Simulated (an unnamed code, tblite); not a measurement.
## A script for PtSeS (GFN1-xTB)

These are simulated results from tblite 0.8.0, not measurements. The cell began as a database structure and was relaxed with r2SCAN+rVV10 in plane waves (unnamed code). It may be hypothetical. All runs are without spin polarisation.

Space group P3m1 (No. 156), trigonal; a = 3.642 Å, c = 5.172 Å in the conventional setting, 19.80 Å³ an atom. Pt has 3 S at 2.42 Å and 3 Se at 2.49 Å; Se has 3 Pt at 2.49 Å; S has 3 Pt at 2.42 Å.

tblite solves periodic systems at the zone centre alone, so the script builds a cluster of 3×3×2 conventional cells (54 atoms), which folds in a coarse mesh of k points.

Input script:

```python
import json
from ase import Atoms
from ase.build import make_supercell
from ase.units import Bohr, GPa, Hartree
from tblite.interface import Calculator

atoms = Atoms(['Pt', 'Se', 'S'],
              cell=[[3.64191832, 0.0, 0.0], [-1.82095916, 3.15399379, 0.0], [0.0, 0.0, 5.17210046]],
              scaled_positions=[[0.333333333, 0.666666667, 0.007936373], [0.0, 0.0, 0.751703873], [0.666666667, 0.333333333, 0.240359754]],
              pbc=True)
cluster = make_supercell(atoms, [[3, 0, 0], [0, 3, 0], [0, 0, 2]])
calc = Calculator('GFN1-xTB', cluster.numbers, cluster.positions / Bohr, lattice=cluster.cell[:] / Bohr, periodic=cluster.pbc)
calc.set('temperature', 0.02 / Hartree)
calc.set('max-iter', 150)
res = calc.singlepoint()
levels = res.get('orbital-energies') * Hartree
nv = round(res.get('orbital-occupations').sum() / 2)
cells = len(cluster) // len(atoms)
out = {'energy_per_cell': res.get('energy') * Hartree / cells, 'homo': levels[nv - 1], 'lumo': levels[nv],
       'stress': (-res.get('virial') * Hartree / cluster.get_volume() / GPa).tolist(), 'charges': res.get('charges')[:len(atoms)].tolist(), 'electrons': 2 * nv / cells}
json.dump(out, open('results.json', 'w'))
for key, value in out.items():
    print(key, value)
```

Command: `python run.py`.

The log:

```
------------------------------------------------------------
  cycle        total energy    energy error   density error
------------------------------------------------------------
      1     -205.5441836010  -2.0510132E+02   6.2632953E-01
      2     -200.5239634168   5.0202202E+00   6.4734952E-01
      3     -206.9760509167  -6.4520875E+00   3.2432528E-01
      4     -207.7900800900  -8.1402917E-01   4.0920130E-02
      5     -207.8114570462  -2.1376956E-02   1.6594427E-02
      6     -207.8147235271  -3.2664808E-03   5.7108566E-03
      7     -207.8150132267  -2.8969966E-04   1.4443835E-03
      8     -207.8150266417  -1.3414961E-05   1.0583181E-03
      9     -207.8150449585  -1.8316797E-05   6.4299810E-04
     10     -207.8150471637  -2.2051971E-06   5.3236115E-04
     11     -207.8150505408  -3.3770772E-06   5.2319484E-06
     12     -207.8150505411  -3.7891823E-10   1.6337822E-06
------------------------------------------------------------

energy_per_cell -314.1630867748976
homo -8.812933667245268
lumo -8.657436617341098
stress [[1.9252337242250144, -1.782503881423475e-05, 5.789739917243305e-08], [-1.7825038814441725e-05, 1.9252132513445408, 6.324993903503793e-08], [5.7897398937718584e-08, 6.324993884580823e-08, 0.6006031711182594]]
charges [0.05301610346134267, 0.0832250189543551, -0.1362420703385943]
electrons 22.0
```

The cycle table is in hartree for the whole cluster, and the lines after it are in eV (the energy for one cell). The printed stress is in GPa and positive in compression, and the pressure is its mean diagonal.

GFN1-xTB gives a gap of 0.16 eV. On the same cell, plane-wave PBE (unnamed code, 12×12×6 k points and the special points) gives a gap of 0.09 eV and r2SCAN a gap of 0.24 eV; on shared hosts these took about 16 and 34 core-seconds on the 3-atom cell. Spin-orbit coupling, left out in all these runs, can cut or reorder the gap by tenths of an eV, up to about 1 eV with Pb or Bi. xTB was fitted to molecules, so gaps, charges and pressures of solids can be far off, and the gap also depends on the size of the cluster.

The same script was run on cells scaled at fixed shape and fractional coordinates:

```tsv
volume (Å³/atom)	energy (meV/atom)	pressure (GPa, positive in compression)	gap (eV)
17.43	144.4	19.89	0.02
18.62	38.3	9.26	0.10
19.80	0.0	1.48	0.16
20.99	11.3	-4.23	0.20
22.18	59.3	-8.48	0.23
```

A Birch-Murnaghan fit puts the minimum at 20.08 Å³/atom, 1.4 % above the given cell, with a bulk modulus of 105 GPa at fixed shape.

xTB was fitted mostly to molecules, and a small cluster samples few k points, so gaps, pressures and kinks along a curve can be far from a solid's.

No spin-orbit coupling is included; it can move band edges with weight on the heavy atoms by tenths of an eV.
